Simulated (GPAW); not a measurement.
Mo3Pt:

```xyz
4
Lattice="3.9740 0.0000 0.0000 0.0000 3.9740 0.0000 0.0000 0.0000 3.9740" Properties=species:S:1:pos:R:3 pbc="T T T"
Pt    0.0000    0.0000    0.0000
Mo    1.9870    1.9870    0.0000
Mo    1.9870    0.0000    1.9870
Mo    0.0000    1.9870    1.9870
```

The cell comes from a database or a generator and needn't be the stable form of this composition.

* Program: GPAW 26.7.0
* Task: relaxation of cell and atoms
* Functional: PBEsol
* Potentials or basis: PAW data sets generated in the run's folder for this functional
* Cutoff: 600 eV
* Basis: pw
* k mesh: 7 × 7 × 7
* Occupations: fermi-dirac, width 0.05 eV
* Spin: no spin polarisation

At the start: pressure -10.2 GPa; volume 15.69 Å³/atom.

**Question.** How do energy, volume and symmetry change on relaxing?

**Answer.** Over 4 steps the energy falls by 19.6 meV/atom and the volume is 15.09 Å³/atom (-3.8 %); space group Pm-3m (No. 221, to 0.05 Å).

The path:
```csv
step,energy change (eV),largest force (eV/Å),pressure (GPa),volume (Å³)
1,0.0000,0.0000,-10.21,62.76
2,-0.0370,0.0000,-7.60,62.09
3,-0.0784,0.0000,0.40,60.27
4,-0.0785,0.0000,-0.01,60.35
```

Final structure:
```cif
data_structure
_symmetry_space_group_name_H-M 'P 1'
_symmetry_Int_Tables_number 1
_cell_length_a 3.9225
_cell_length_b 3.9225
_cell_length_c 3.9225
_cell_angle_alpha 90.000
_cell_angle_beta 90.000
_cell_angle_gamma 90.000
_cell_volume 60.35
loop_
_atom_site_label
_atom_site_type_symbol
_atom_site_fract_x
_atom_site_fract_y
_atom_site_fract_z
_atom_site_occupancy
Pt1 Pt 0.00000 0.00000 0.00000 1
Mo1 Mo 0.50000 0.50000 0.00000 1
Mo2 Mo 0.50000 0.00000 0.50000 1
Mo3 Mo 0.00000 0.50000 0.50000 1
```

Caveat: the real-space grid changes only in steps as the cell moves.

Run time: the PBEsol cell relaxation behind this (4 atoms in its input) took 2.9 min of wall time on one thread of Arm Neoverse V1. The host was shared with other jobs.
